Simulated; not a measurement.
Runs of the program on TiBr2. Symmetry: P-3m1, No. 164, trigonal system. Conventional cell: a = 3.629 Å, b = 3.629 Å, c = 6.492 Å, α = 90.00°, β = 90.00°, γ = 120.00°. Br (site symmetry 3m) has 3 Ti at 2.65 Å as nearest neighbours. Around Ti (site symmetry -3m) lie 6 Br at 2.65 Å.

```csv
task,level,cutoff (eV),basis error allowed,pressure (GPa),largest force (eV/Å)
single point,PBEsol,241,0.001 eV/atom,-4.1,0.33
band structure,LDA,221,0.002 eV/atom,(b),(a)
band structure,PBEsol,222,0.002 eV/atom,-4.1,0.34
band structure,r2SCAN,222,0.002 eV/atom,-1.7,0.21
```

Alike in all rows: potentials or basis all-electron LAPW, scalar-relativistic; no spin polarisation; cell as given; k mesh 8 × 8 × 4; smearing fermi-dirac 0.05 eV.

Problem. Estimate the missing entries.

Solution. (a) 0.50; (b) -6.2.

Caveats: the cell's inner coordinates are idealised or old, which leaves forces on the atoms; this functional lacks dispersion, which binds the layers, so the pressure and a relaxed spacing across them are unreliable (some runs).

Not every run made on this cell is shown here.

Wall times with 3 atoms in the input: PBEsol single point, 10 s; LDA band structure, 26 s; r2SCAN band structure, 28 s; PBEsol band structure, 29 s. They ran on 2 threads of Arm Neoverse V2 or Intel Xeon at 2.5 GHz (Skylake/Cascade Lake). Each time covers all that its run computed. The hosts were shared, and the program was a development build.
